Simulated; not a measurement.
## 25Mg nuclear quadrupole resonance in KMg₃AlSi₃H₂O₁₂

Cell: a Materials Project structure (computed, not necessarily an observed phase), atoms as given.

```
CELL_PARAMETERS angstrom
5.36147 0.00000 0.00000
2.68014 4.64614 0.00000
1.00170 1.73023 10.38861
ATOMIC_POSITIONS crystal
K 0.99901 0.99529 0.97864
Mg 0.33698 0.82768 0.50627
Mg 0.66610 0.16023 0.50526
Mg 0.99780 0.50418 0.50568
Al 0.66583 0.73457 0.76830
Si 0.33356 0.39890 0.77262
Si 0.33168 0.26749 0.23460
Si 0.66453 0.59963 0.23483
H 0.99938 0.09773 0.69091
H 0.01200 0.90288 0.30505
O 0.66456 0.79635 0.59981
O 0.33506 0.45696 0.61232
O 0.33134 0.21301 0.38955
O 0.66437 0.53953 0.38977
O 0.01265 0.46743 0.82746
O 0.99794 0.46692 0.17572
O 0.56475 0.05812 0.82851
O 0.42115 0.61037 0.82834
O 0.48683 0.95540 0.17607
O 0.50893 0.44538 0.17438
O 0.00005 0.13288 0.59792
O 0.00548 0.86906 0.39799
```

Atom numbers follow the list; atoms alike are taken as one site, whose name carries the number of the first.

Computed with an electronic-structure code: DFT, r2SCAN, plane waves and PAW, scalar-relativistic, 500 eV cutoff, Γ-centred 5×5×3 k-points, Fermi–Dirac smearing 0.02 eV.

25Mg: I = 5/2, Q = 199.4 mb (year-2017 value). Static lattice, zero field.

Q: At which frequencies do the 25Mg NQR lines lie?

A: For I = 5/2 and η = 0 the lines are 3|C_Q|/20 and twice that; η pulls their ratio below 2. At large η the states mix, and weaker lines appear at sums of the main ones; lines under 5 % of the strongest are left out.

```csv
site,atoms,V_zz (10²¹ V/m²),C_Q (MHz),η,line frequencies (MHz)
Mg2,2,-1.19,-5.72,0.81,"1.33, 1.56, 2.89"
Mg3,3,-0.61,-2.92,0.80,"0.675, 0.797, 1.47"
Mg4,4,1.05,5.08,0.53,"0.965, 1.45"
```

At this cell the principal stresses reach 5 GPa in size with r2SCAN, which can matter for small gradients. The largest force is 0.5 eV/Å, so the atoms aren't at the calculated equilibrium and relaxing them would move these values.

Timing: the run behind this (22 atoms in its input) took 1.7 min on one thread of AMD EPYC 9R45 (Zen 5). Launch command: `dft run input.yaml --threads 1 --pin off --max-ram 2560MiB --backend cpu --events-out ev --progress --plain --runs-dir out`. The host was shared with other jobs. The program was a development build.
